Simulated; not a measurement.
Below is a relaxed structure of TiCo₃. It was relaxed at this level from a cell as deposited in COD.

Method: DFT PBE, scalar-relativistic, plane waves, PAW. Cutoff 420 eV, Γ-centred mesh, Gaussian smearing, collinear spin.

```
CELL_PARAMETERS angstrom
3.60473 0.00000 0.00000
0.00000 3.60473 0.00000
0.00000 0.00000 3.60473
ATOMIC_POSITIONS crystal
Ti 0.00000 0.00000 0.00000
Co 0.00000 0.50000 0.50000
Co 0.50000 0.00000 0.50000
Co 0.50000 0.50000 0.00000
```

The zero of energy is the elements' standard structures at the same level; no fitted shifts are applied.

Task: Find its symmetry and describe it.

Result: Pm-3m (No. 221), the Cu3Au (L1_2) type. Conventional cell: a = 3.605 Å. Ti has 12 Co at 2.55 Å; around Co lie 4 Ti at 2.55 Å and 8 Co at 2.55 Å.

Task: How far does it lie from the elements in energy?

Result: −0.26 eV/atom. Whether it is stable depends on the other phases of the system, which aren't compared here.

Task: Is it a metal?

Result: Yes, bands cross the Fermi level on the 12×12×12 mesh.

Task: Which magnetic moments does it keep?

Result: 0.67 μB per atom net, the space between the atoms included; by site: Ti -0.4; Co 1.1 (×3) μB.

The last run used collinear spin, a 12×12×12 mesh for its 4-atom cell and Gaussian smearing of 0.10 eV. The magnetic state reached may not be the lowest. Symmetry constrained the relaxation, so the result can be a saddle point.

Wall times with 4 atoms in the input, where recorded: PBE single point, 5.4 s; PBE cell relaxation, 94 s. They ran on one thread of Intel Xeon Platinum 8488C (Sapphire Rapids). Launch command: `dft run input.yaml --threads 1 --pin off --max-ram 2560MiB --backend cpu --events-out ev --progress --plain --runs-dir out`. The times give a sense of scale, and aren't a controlled comparison. The hosts were shared with other jobs. The program was a development build.
